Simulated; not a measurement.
# Ti2CS: the cost of one run

Method: DFT PBE, scalar-relativistic, plane waves, PAW.

2 further runs of the same task are left out: 2 set aside as unsound or not needed.

## (1) The system as given

It takes space group P6_3/mmc (No. 194, hexagonal). Conventional cell: a = 3.205 Å, b = 3.205 Å, c = 11.260 Å, α = 90.00°, β = 90.00°, γ = 120.00°. Ti (site symmetry 3m) is surrounded by 3 C at 2.16 Å and 3 S at 2.51 Å. C (site symmetry -3m) has 6 Ti at 2.16 Å as nearest neighbours. S (site symmetry -6m2) has 6 Ti at 2.51 Å as nearest neighbours.

As a file:

```xyz
8
Lattice="3.2054 0.0000 0.0000 -1.6027 2.7760 0.0000 0.0000 0.0000 11.2599" Properties=species:S:1:pos:R:3 pbc="T T T"
Ti    0.0000    1.8506    1.1156
Ti    1.6027    0.9253    6.7456
Ti    0.0000    1.8506    4.5144
Ti    1.6027    0.9253   10.1443
C     0.0000    0.0000    0.0000
C     0.0000    0.0000    5.6300
S     1.6027    0.9253    2.8150
S     0.0000    1.8506    8.4450
```

It is the result of an earlier relaxation at this level (volume 12.52 Å³/atom; gap on the mesh: none (metal)).

## (2) Linear response at Γ

Input file input.yaml:

```yaml
crystal:
  lattice:
    - [3.2054120329, 0.0, 0.0]
    - [-1.6027060165, 2.7759682501, 0.0]
    - [0.0, 0.0, 11.2599386236]
  atoms:
    - { symbol: Ti, position: [0.3333333333, 0.6666666667, 0.0990759156] }
    - { symbol: Ti, position: [0.6666666667, 0.3333333333, 0.5990759156] }
    - { symbol: Ti, position: [0.3333333333, 0.6666666667, 0.4009240844] }
    - { symbol: Ti, position: [0.6666666667, 0.3333333333, 0.9009240844] }
    - { symbol: C, position: [0.0, 0.0, 0.0] }
    - { symbol: C, position: [0.0, 0.0, 0.5] }
    - { symbol: S, position: [0.6666666667, 0.3333333333, 0.25] }
    - { symbol: S, position: [0.3333333333, 0.6666666667, 0.75] }
basis:
  ecutwfc: 420
kpoints:
  mp_grid: { grid: [12, 12, 4] }
hamiltonian:
  xc: pbe
scf:
  occupations: { method: fermi_dirac, width: 0.15 }
output:
  eigenvalues: true
phonons:
  method: dfpt
  eigenvectors: true
```

Run with:

```bash
> dft run input.yaml --threads 2 --pin off --max-ram 5120MiB --backend cpu --events-out ev --progress --plain --runs-dir out
```

**Question.** How long does this run take on 2 threads of AMD EPYC (Zen 3), shared host, and how much memory does it need?

About 9.3 min, with a peak of 2.7 GiB.
